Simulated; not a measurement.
# TiSe2 (P-3m1): single point with PBE0

Aim: the single point of TiSe2 with PBE0.

The COD entry that gives the cell may itself be a prediction, so a difference from it is no test against experiment.

Program: an electronic-structure code. These are calculated values, not measurements. Logs are shortened: lines on timing, memory, paths and dates and some standing lists are left out, and cuts for length are marked.

### 1 The crystal as given

The structure is trigonal, space group P-3m1 (No. 164). The conventional cell has a = 3.536 Å, b = 3.536 Å, c = 6.004 Å, α = 90.00°, β = 90.00°, γ = 120.00°. Se (site symmetry 3m) has 3 Ti at 2.55 Å as nearest neighbours. Ti (site symmetry -3m) is surrounded by 6 Se at 2.55 Å.

### 2 Single point, PBE0

Input file input:

```
crystal:
  lattice:
    - [3.536, 0.0, 0.0]
    - [-1.768, 3.0622658278, 0.0]
    - [0.0, 0.0, 6.004]
  atoms:
    - { symbol: Se, position: [0.6666666667, 0.3333333333, 0.7448] }
    - { symbol: Se, position: [0.3333333333, 0.6666666667, 0.2552] }
    - { symbol: Ti, position: [0.0, 0.0, 0.0] }
hamiltonian:
  xc: pbe0
  pseudopotentials: { kind: paw }
kpoints:
  mp_grid: { grid: [6, 6, 4] }
scf:
  occupations: { method: fermi_dirac, width: 0.05 }
output:
  forces: true
  stress: true
  eigenvalues: true
  write_density: true
  write_potential: true
  elf: true
  volumetric_format: npy
```

Potentials or basis: built-in PAW.

Output:

```text
Warning: output.stress: scf.convergence.dr2_threshold = 1e-7 eV (the SCF's general default) is looser than the 3e-10 eV advised for a printed stress (1e-10 eV for each atom of the cell: 3). What an SCF threshold leaves in a stress goes as its square root, and in the free energy as the threshold itself, and one threshold admits the most on a small cell: of the crystals measured, under no hybrid functional and no lock of the moments, on runs that ended without the residual-converged pass, on stresses that held no estimate of that error, the worst erred by over 100 MPa in a component at 1e-7 eV an atom and by under 5 at 1e-10. Set scf.convergence.dr2_threshold to 3e-10 eV or tighter. The threshold is an SCF's pass mark: one that does not reach it within its budget of iterations ends unconverged, or closes short of it on a stop that the run arms, and scf.convergence.dr2_threshold's page says what that costs each kind of run
Warning: output.stress: scf.exx.energy_threshold = 1e-6 eV is looser than the 3e-8 eV advised for a stress under a hybrid functional (1e-8 eV for each atom of the cell: 3). Every SCF of the exchange loop can meet its threshold on dr2 while the loop round them stops early: no threshold on dr2 bounds what that leaves in the stress. Set scf.exx.energy_threshold to 3e-8 eV or tighter. The threshold is the loop's pass mark: a loop that does not reach it within its budget of cycles ends unconverged, and scf.exx.energy_threshold's page has the law
GPUs: using 1 of 1 available (devices: 1).
Engine: dft, x86_64-unknown-linux-gnu
Pseudopotentials: kind: paw
Pseudopotential: Se, paw, valence charge 16, recommended cutoff 420 eV (normal), Se.paw
Pseudopotential: Ti, paw, valence charge 12, recommended cutoff 420 eV (normal), Ti.paw
Functional definition: PBE0
  parameter a = 0.25
  parameter kappa = 0.804
  parameter beta = 0.06672455060314922
  exchange = (1 - a)*pbe_x(kappa = kappa, mu = beta*pi^2/3) + a*exact_x
  correlation = pbe_c(beta = beta)
device memory: the entry about to start is reckoned to put 0.8 GiB on a device that reports 58.2 GiB free (of which the cap on the GPU budget leaves the run 18.0 GiB)
GPU FFT provider: cuFFT
GPU libraries: cuBLAS 13.8.2, cuFFT 12.4.0, cuSOLVER 12.3.4
Crystal: 3 atoms, lattice volume = 65.012 Å³
Basis set: ecut = 420 eV, 1287 PW (Γ), exchange–correlation on 48×48×90 points (8 copies of the dense FFT grid, shifted against one another)
Bands: 27, of which v1, the nominal top of the filled ones, is band 22 counted from 1 (21 counted from 0)
Symmetry: 12 space group operations
Space group: P-3m1 (ITA 164), of the structure as read, at distance tolerance 4.0e-5 Å
k-points: 24 of 144
Non-local potential: Se, projectors of the file, l = 0: 2, l = 1: 2, l = 2: 3, l = 3: 1
Non-local potential: Ti, projectors of the file, l = 0: 3, l = 1: 2, l = 2: 3, l = 3: 1
PAW form: soft (Blöchl's): semilocal exchange-correlation on the pseudo side does not see the compensation charge
PAW frozen core: Se, regenerated for the run's functional, and the local potential with it (the file was generated under x = pbe(κ = 0.804, μ = 0.2195149727645171), c = pbe(β = 0.06672455060314922))
PAW frozen core: Ti, regenerated for the run's functional, and the local potential with it (the file was generated under x = pbe(κ = 0.804, μ = 0.2195149727645171), c = pbe(β = 0.06672455060314922))
PAW one-centre angular grid: Se, 590 points (default); XC on 64 Gauss nodes
PAW one-centre angular grid: Ti, 590 points (default); XC on 64 Gauss nodes
Initial density: superposition of atomic densities (neutral atoms: chi_scale 0, normalization atom), corrected by the library's trained network
Initial wavefunctions: pseudopotential atomic-orbital guess
GPU buffer pool allocated for 25920 grid points (all kernels)
GPU transforms: local potential and band sums: pruned to the plane-wave sphere, on 24×24×45
Functional: x = pbe(κ = 0.804, μ = 0.2195149727645171), c = pbe(β = 0.06672455060314922), warm-up for x = 0.75 pbe(κ = 0.804, μ = 0.2195149727645171) + 0.25 exact, c = pbe(β = 0.06672455060314922)
SCF iter   1: F=—  HF=-13441.163624 eV  |F-HF|=—  |Δ(HF+E_count)|=         —  Δρ=2.23e-3  dr2=5.70e-3  ethr=1.77e-3  ⟨swp⟩=5.0  Hψ=2362  notcnv=0
preconditioner: auto → none  [insulator: Δε(μ)=0.175 eV  Ē_g=7.196 eV  σ=0.050 eV  W_gap=0.52  n_scr=22 (ndim 8)  ℏωp=18.4 eV  f_vac=0.032  D(μ)=1.23/eV (n_scr^D=2)]
SCF iter   2: F=—  HF=-13441.169609 eV  |F-HF|=—  |Δ(HF+E_count)|=   5.99e-3  Δρ=6.37e-3  dr2=5.77e-2  ethr=1.29e-5  ⟨swp⟩=4.2  Hψ=1899  notcnv=0
preconditioner: auto → Kerker (q_TF=auto, 2.556 Å⁻¹)  [metal: Δε(μ)=0.072 eV  Ē_g=7.105 eV  σ=0.050 eV  W_gap=0.32  n_scr=22 (ndim 8)  ℏωp=18.4 eV  f_vac=0.032  D(μ)=1.50/eV (n_scr^D=2)]
iter 3 solved again at ethr=8.70e-7 eV; its pass at ethr=1.29e-5 eV (dr2=3.83e-4 eV) is discarded
SCF iter   3: F=—  HF=-13441.163843 eV  |F-HF|=—  |Δ(HF+E_count)|=   5.77e-3  Δρ=7.81e-4  dr2=3.80e-4  ethr=8.70e-7  ⟨swp⟩=2.5  Hψ=2961  notcnv=0
SCF iter   4: F=—  HF=-13441.163994 eV  |F-HF|=—  |Δ(HF+E_count)|=   1.51e-4  Δρ=3.04e-4  dr2=5.18e-5  ethr=8.63e-7  ⟨swp⟩=3.0  Hψ=1239  notcnv=0
SCF iter   5: F=—  HF=-13441.164026 eV  |F-HF|=—  |Δ(HF+E_count)|=   3.17e-5  Δρ=6.84e-5  dr2=4.16e-6  ethr=1.18e-7  ⟨swp⟩=3.4  Hψ=1404  notcnv=0
[... 109 lines left out ...]
Frozen-core exchange: fock
SCF iter   1: F=—  HF=-13443.838328 eV  |F-HF|=—  |Δ(HF+E_count)|=         —  Δρ=4.49e-6  dr2=6.04e-9  ethr=1.10e-7  ⟨swp⟩=2.4  Hψ=1309  notcnv=0
preconditioner: auto → none  [insulator: Δε(μ)=0.463 eV  Ē_g=9.209 eV  σ=0.050 eV  W_gap=0.98  n_scr=22 (ndim 8)  ℏωp=18.4 eV  f_vac=0.033  D(μ)=0.01/eV (n_scr^D=0)]
SCF iter   2: F=—  HF=-13443.838328 eV  |F-HF|=—  |Δ(HF+E_count)|=   9.46e-8  Δρ=3.23e-6  dr2=2.96e-9  ethr=7.56e-12  ⟨swp⟩=4.9  Hψ=2539  notcnv=0
SCF iter   3: F=—  HF=-13443.838328 eV  |F-HF|=—  |Δ(HF+E_count)|=   4.44e-9  Δρ=1.83e-6  dr2=3.00e-9  ethr=5.91e-12  ⟨swp⟩=3.3  Hψ=1387  notcnv=0
SCF iter   4: F=—  HF=-13443.838328 eV  |F-HF|=—  |Δ(HF+E_count)|=  1.73e-10  Δρ=1.13e-6  dr2=1.86e-9  ethr=5.91e-12  ⟨swp⟩=3.6  Hψ=1356  notcnv=0
SCF iter   5: F=-13443.838328 eV  HF=-13443.838328 eV  |F-HF|=3.24e-10  |Δ(HF+E_count)|=  2.80e-10  Δρ=4.94e-7  dr2=3.62e-10  ethr=3.99e-12  ⟨swp⟩=2.6  Hψ=1202  notcnv=0
SCF 6 converged in 5 iterations: F = -13443.838328 eV  dr2 = 3.62e-10
  Residual-converged pass: ⟨swp⟩=2.9  Hψ=1678  notcnv=0  max |occ|·‖R‖ = 2.6e-7 eV (tolerance 2.7e-7 eV)  dr2=3.52e-10  dr2_onsite=1.67e-11  max |Δocc| = 2.2e-14
hybrid outer 5: dexx = +4.702e-8 eV, tail = inf eV, Δε = 1.38e-3 eV (about 4.37e-4 eV left of the loop's levels), ΔF = 1.39e-3 eV/Å (tail inf)
GPU FFT provider: cuFFT
GPU libraries: cuBLAS 13.8.2, cuFFT 12.4.0, cuSOLVER 12.3.4
GPU buffer pool allocated for 25920 grid points (all kernels)
GPU transforms: local potential and band sums: pruned to the plane-wave sphere, on 24×24×45
Exchange kernel: α = 0.2500, full range, Wigner–Seitz truncation, v(0) = 15235.3268 eV·Å³, q-mesh 6×6×4, nearest image of the exchange supercell L = 21.22 Å, pair-density grid 18×18×27, without the augmentation charges, whose exchange is taken in its separable form by FFT convolution over the k-point mesh (sized by the pseudopotential files, 24×24×45 at the most), smooth part of the exact exchange by density-matrix convolution in up to 3.89 GiB of GPU memory as planned if the GPU has room (build and FFT work areas not counted)
Frozen-core exchange: fock
SCF iter   1: F=—  HF=-13443.838328 eV  |F-HF|=—  |Δ(HF+E_count)|=         —  Δρ=8.57e-7  dr2=8.77e-10  ethr=1.68e-11  ⟨swp⟩=3.2  Hψ=1398  notcnv=0
preconditioner: auto → none  [insulator: Δε(μ)=0.464 eV  Ē_g=9.209 eV  σ=0.050 eV  W_gap=0.98  n_scr=22 (ndim 8)  ℏωp=18.4 eV  f_vac=0.033  D(μ)=0.01/eV (n_scr^D=0)]
SCF iter   2: F=—  HF=-13443.838328 eV  |F-HF|=—  |Δ(HF+E_count)|=  2.86e-10  Δρ=1.30e-6  dr2=2.78e-9  ethr=1.97e-12  ⟨swp⟩=3.4  Hψ=1405  notcnv=0  recentre
SCF iter   3: F=-13443.838328 eV  HF=-13443.838328 eV  |F-HF|=1.64e-11  |Δ(HF+E_count)|=  3.75e-10  Δρ=2.64e-7  dr2=3.35e-11  ethr=1.97e-12  ⟨swp⟩=3.1  Hψ=1304  notcnv=0
SCF 7 converged in 3 iterations: F = -13443.838328 eV  dr2 = 3.35e-11
  Residual-converged pass: ⟨swp⟩=2.9  Hψ=1643  notcnv=0  max |occ|·‖R‖ = 2.6e-7 eV (tolerance 2.7e-7 eV)  dr2=3.17e-11  dr2_onsite=3.90e-12  max |Δocc| = 1.6e-14
hybrid outer 6: dexx = +6.902e-11 eV, tail = 1.71e-10 eV, Δε = 2.41e-5 eV (about 3.10e-5 eV left of the loop's levels), ΔF = 2.80e-5 eV/Å (tail 7.37e-5)
at 14 of the mixer's solves, all of them in the SCFs whose states led to this one, it left a direction of its history that read negative out of its fit and stepped the other way along it
hybrid SCF converged: 6 outer / 59 inner (+9 warm-up), last move |dexx| = 6.90e-11 eV, tail = 1.71e-10 eV
Stability not checked: this state was not tested for a lower state beside it, because the functional holds exact exchange (a hybrid, or Hartree-Fock), whose exchange loop this test does not read (fock_operator; see scf.lower_state_search)
Free energy (F): -13443.838328 eV
Frozen-core exchange: fock
Harris-Foulkes:  -13443.838328 eV  (|F-HF|=1.64e-11)
Internal energy: -13443.838107 eV  (E = F + TS)
E sigma→0 (E₀):  -13443.838217 eV
Entropy (-TS):   -0.000221 eV (-0.074 meV/atom)
Fermi energy:    9.809541 eV
--- Per-component energies (eV) ---
  E_band       = -1069.544527
  E_kinetic    = 507.562601
  E_local      = -5766.857270  (includes V_loc(G=0)·N_el)
  E_nonlocal   = -1189.221234
  E_hartree    = 2783.842110
  E_xc         = -237.061426
  E_vxc        = -247.505533  (∫ρ·V_xc dr)
  E_exx        = -194.356858  (= α·E_x^exact, valence–valence)
  E_paw        = -4742.739453  (= ΣΔE_a)
  E_vpaw       = 447.507439  (= ΣTr[D̂ρ^β])
  E_aug_tail   = -0.001085  (compensation charges beyond the density's cutoff)
  E_ewald      = -4602.646816
  E_core_change = -2.358675  (= ΣΔE_core)
  E_smearing   = -0.000221  (= −TS)
  E_closure    = -0.000000  (closes the sum)
  Σ components = -13443.838328   (vs F -13443.838328, Δ=-1.82e-12)
--- Forces (eV/Å), atoms counted from 1 ---
  atom   1  Se     0.00000000     0.00000000     0.35176114
  atom   2  Se    -0.00000000    -0.00000000    -0.35176114
  atom   3  Ti     0.00000000    -0.00000000     0.00000000
  max |Σ_I F_I| component: 5.39e-28 eV/Å
--- Stress (GPa, compression-positive) ---
        0.700121       0.000000      -0.000000
        0.000000       0.700121      -0.000000
       -0.000000      -0.000000      -0.218501
  P = ⅓ Tr σ = 0.3939 GPa (3.939 kbar)
--- Band table (eV; the first three rows and the last of 24) ---
  k-point 0: bands = ["-53.7710", "-42.0982", "-42.0982", "-42.0981", "-42.0981", "-42.0916", "-42.0916", "-42.0909", "-42.0909", "-42.0888", "-42.0882", "-28.3508", "-28.3108", "-28.3108", "-6.4802", "-4.8320", "2.8740", "6.1511", "6.1511", "9.2075", "9.5866", "9.5866", "10.6777", "10.6777", "11.0464", "13.6743", "13.6743"]
  k-point 1: bands = ["-53.7710", "-42.0984", "-42.0984", "-42.0978", "-42.0978", "-42.0916", "-42.0916", "-42.0909", "-42.0909", "-42.0887", "-42.0883", "-28.3507", "-28.3108", "-28.3108", "-6.3203", "-5.1020", "3.5258", "6.1789", "6.1789", "7.7246", "9.4560", "9.4560", "10.6750", "10.6750", "11.5302", "13.8661", "13.8661"]
  k-point 2: bands = ["-53.7710", "-42.0985", "-42.0985", "-42.0977", "-42.0977", "-42.0915", "-42.0915", "-42.0909", "-42.0909", "-42.0886", "-42.0884", "-28.3508", "-28.3108", "-28.3108", "-6.0503", "-5.4749", "4.6895", "6.0928", "6.2080", "6.2080", "9.3360", "9.3360", "10.6700", "10.6700", "11.7052", "14.0561", "14.0561"]
  k-point 23: bands = ["-53.7617", "-42.0983", "-42.0974", "-42.0974", "-42.0965", "-42.0913", "-42.0913", "-42.0909", "-42.0909", "-42.0873", "-42.0873", "-28.3837", "-28.3837", "-28.3290", "-4.4642", "-4.4642", "4.0876", "4.0876", "4.5707", "5.3830", "6.4839", "6.4839", "11.6405", "11.7931", "11.7931", "13.7180", "13.7180"]
```

Run time: 69 s. Hardware: 1 × NVIDIA H100 80GB HBM3 with 2 threads of AMD EPYC 7R13 (Zen 3), shared host; peak memory 2.8 GiB.

Results:

```
Free energy            : -13443.8383 eV
Pressure               : 0.4 GPa
Largest force          : 0.352 eV/Å
Band gap on the k mesh : 0.46 eV, indirect (least direct gap 1.09 eV)
```

Forces in eV/Å, atoms in the order of the input:
```
Se   0.000  0.000  0.352
Se   0.000  0.000 -0.352
Ti   0.000  0.000  0.000
```

Caveat: this functional lacks dispersion, which binds the layers, so the pressure and a relaxed spacing across them are unreliable; the PAW data sets come from PBE, with cores solved anew for the run's functional, which leaves a small shift of forces and pressure; the thresholds are loose for stress. A k mesh can miss the band edges.
